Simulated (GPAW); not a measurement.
Here is a GPAW 26.7.0 calculation.

The input run.py:

```python
from ase.dft.bandgap import bandgap
from ase.io import read, write
from ase.units import GPa
from gpaw import GPAW, PW

atoms = read('POSCAR')

calc = GPAW(mode=PW(600),
            xc='PBE',
            kpts={'size': (8, 8, 8), 'gamma': True},
            occupations={'name': 'fermi-dirac', 'width': 0.05},
            nbands=19,
            convergence={'density': 1e-05, 'energy': 1e-05},
            maxiter=150,
            txt='gpaw.txt')
atoms.calc = calc
energy = atoms.get_potential_energy()
forces = atoms.get_forces()
stress = atoms.get_stress()
calc.write('gs.gpw')
write('result.traj', atoms)
print(f'Energy: {energy:.6f} eV')
print('Forces (eV/A):')
print(forces.round(4))
print('Stress (GPa):', (stress / GPa).round(3))
print('Fermi level:', round(calc.get_fermi_level(), 4), 'eV')
print(f'Gap: {bandgap(calc)[0]:.4f} eV, direct: {bandgap(calc, direct=True)[0]:.4f} eV')

path = atoms.cell.bandpath('GLB1,BZGX,QFP1Z,LP', npoints=80, eps=1e-4)
bs_calc = calc.fixed_density(kpts=path, symmetry='off', nbands=31,
                             convergence={'bands': 'CBM+6.0', 'eigenstates': 1e-6}, txt='bands.txt')
bs = bs_calc.band_structure()
bs.write('bs.json')
print(f'Gap on the path: {bandgap(bs_calc)[0]:.4f} eV')
```

POSCAR

```
SbAs
1.0
    2.0327141219      1.1735880455      3.7165943000
   -2.0327141219      1.1735880455      3.7165943000
    0.0000000000     -2.3471760909      3.7165943000
Sb As
1 1
Direct
    0.7709015900      0.7709015900      0.7709015900
    0.2291004100      0.2291004100      0.2291004100
```

Potentials or basis: GPAW PAW data sets (gpaw-data 1.2.1), pw.

Launch:

```console
$ OMP_NUM_THREADS=1 python run.py
```

(1) What does it give for the largest force?

(2) What does it give for the band gap along the path?

(3) Predict the pressure.

Results:

(1) 0.161 eV/Å.

(2) none (metal or under the smearing width).

(3) 1.0 GPa.

Caveat: spin-orbit coupling is left out, which moves the levels of the heavy elements.

The PBE band structure behind this (2 atoms in its input) took 73 s of wall time on one thread of Arm Neoverse V1. The host was shared with other jobs.
